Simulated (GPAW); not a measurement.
**Fe: relaxation of cell and atoms with PBEsol+D3**

Crystal: Fe.

```
CELL_PARAMETERS angstrom
-1.44300 1.44300 1.44300
1.44300 -1.44300 1.44300
1.44300 1.44300 -1.44300
ATOMIC_POSITIONS crystal
Fe 0.00000 0.00000 0.00000
```

* Program: GPAW 26.7.0
* Task: relaxation of cell and atoms
* Functional: PBEsol
* Dispersion: D3
* Potentials or basis: PAW data sets generated in the run's folder for this functional
* Cutoff: 600 eV
* Basis: pw
* k mesh: 13 × 13 × 13
* Occupations: fermi-dirac, width 0.05 eV
* Spin: collinear spin, ferromagnetic start
* Starting moments: [3.0] μB
* Maxiter: 150
* Optimizer: BFGS
* Fmax: 0.02 eV/Å
* Max steps: 60
* Convergence: density=1e-05 forces=0.0001

* Relaxed volume: 10.71 Å³/atom
* Relaxed cell: a = 2.405 Å, b = 2.405 Å, c = 2.405 Å, α = 109.47°, β = 109.47°, γ = 109.47°
* Space group after relaxing (to 0.05 Å): Im-3m (No. 229)
* Energy gained by relaxing: 94.7 meV/atom
* Ionic steps: 4
* Pressure after relaxing: -0.3 GPa
* Band gap on the k mesh: none (metal or under the smearing width)
* Net moment: 2.04 μB per cell
* Site moments: Fe +2.06 μB
* Dispersion energy per atom: -0.262 eV

The path:
```tsv
step	energy change (eV)	largest force (eV/Å)	pressure (GPa)	volume (Å³)
1	0.0000	0.0000	-20.06	12.02
2	-0.0750	0.0000	-10.92	11.27
3	-0.0928	0.0000	3.90	10.54
4	-0.0947	0.0000	-0.29	10.71
```

Final structure:
```
CELL_PARAMETERS angstrom
-1.38877 1.38877 1.38877
1.38877 -1.38877 1.38877
1.38877 1.38877 -1.38877
ATOMIC_POSITIONS crystal
Fe 0.00000 0.00000 0.00000
```

Levels at points of the mesh, in eV from the Fermi level:
Spin up:
```
           k point  band 3  band 4  band 5  band 6  band 7  band 8
(0.00, 0.00, 0.00)   -2.46   -2.46   -1.09   -1.09   25.20   25.20
```
Spin down:
```csv
k point,band 1,band 2,band 3,band 4,band 5,band 6,band 7,band 8
"(0.00, 0.00, 0.00)",-8.79,-0.70,-0.70,-0.70,1.44,1.44,25.32,25.32
```

Run time: 78 s on 1 thread of Arm Neoverse V1, with other jobs on the host, peak memory 0.19 GiB.

Caveat: each step starts from the last one's moments, so a moment once lost doesn't come back; the real-space grid changes only in steps as the cell moves; pairwise dispersion overbinds metals, which lowers pressure and volume.
